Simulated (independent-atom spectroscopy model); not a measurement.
# HfPOs: electron backscattering and penetration

Material: HfPOs, density 14.754 g/cm³ (from a DFT-relaxed cell). Monte Carlo simulation with 6000 electron tracks, free-atom Dirac elastic cross sections and the Joy-Luo stopping power; no straggling, secondaries or channelling.

Input settings:

```yaml
task: "sem"
elements: ["Hf", "P", "Os"]
counts: [1, 1, 1]
density: 14.754   # g/cm^3
beam_energy: [2, 5, 7]   # keV
tilt: 45   # deg
```

Beam tilt 45° from the normal.

```
beam (keV)  backscatter coefficient  mean exit energy / beam energy  depth holding 99 % of tracks (nm)  median deposition depth (nm)  radius holding 90 % of exits (nm)
         2                     0.50                            0.72                                 24                           5.7                                 13
         5                     0.52                            0.77                                 81                            20                                 43
         7                     0.53                            0.78                                130                            33                                 68
```

Run: 0.37 s of CPU time on 1 thread of Intel(R) Xeon(R) Processor @ 2.60GHz (shared host), peak memory 0.87 GiB.
